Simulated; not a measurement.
# TiSi2: a jump of B

The calculation used DFT PBE, scalar-relativistic, plane waves, PAW. Settings: 420 eV cutoff, 4×4×4 k-mesh, shifted by half a step, Gaussian smearing of 0.10 eV, no spin polarisation.

Host crystal, relaxed:

```cif
data_structure
_symmetry_space_group_name_H-M 'P 1'
_symmetry_Int_Tables_number 1
_cell_length_a 5.9510
_cell_length_b 4.9085
_cell_length_c 4.7831
_cell_angle_alpha 75.752
_cell_angle_beta 53.077
_cell_angle_gamma 51.171
_cell_volume 85.08
loop_
_atom_site_label
_atom_site_type_symbol
_atom_site_fract_x
_atom_site_fract_y
_atom_site_fract_z
_atom_site_occupancy
Ti1 Ti 0.75000 0.75000 0.75000 1
Ti2 Ti 0.50000 0.50000 0.50000 1
Si1 Si 0.08682 0.41318 0.08682 1
Si2 Si 0.41318 0.08682 0.41318 1
Si3 Si 0.16318 0.83682 0.16318 1
Si4 Si 0.83682 0.16318 0.83682 1
```

In a supercell of 24 host sites, interstitial B hops to an equivalent place, moving 2.45 Å between the relaxed ends. Climbing-image nudged elastic band at fixed cell with images 0 (start) to 6 (end), the path measured over all atoms, converged to 0.05 eV/Å; the order of the saddle wasn't checked, and the small cell leaves errors of about a tenth of an eV. At the top the atom squeezes straight between two others, where symmetry can hold a band on a ridge, so a bent path, such as one by way of a neighbouring hole, may have a much lower barrier.

Supercell rows in host cell vectors: 0 1 1; 1 -2 0; 1 0 -2. B was set at (0.042, 0.700, 0.800) of the host cell.

At the relaxed start B has 2 Si at 2.00 Å, 2 Si at 2.03 Å, 2 Ti at 2.50 Å.

**Question.** How high is the barrier, and where does the atom pass?

**Answer.** 2.30 eV at image 3, where B has 2 Si at 1.82 Å, 2 Ti at 2.35 Å, 4 Si at 2.59 Å.

Cost: 1 run of about 93 core-minutes, on Intel Xeon Processor @ 2.50GHz (Skylake/Cascade Lake) (shared hosts).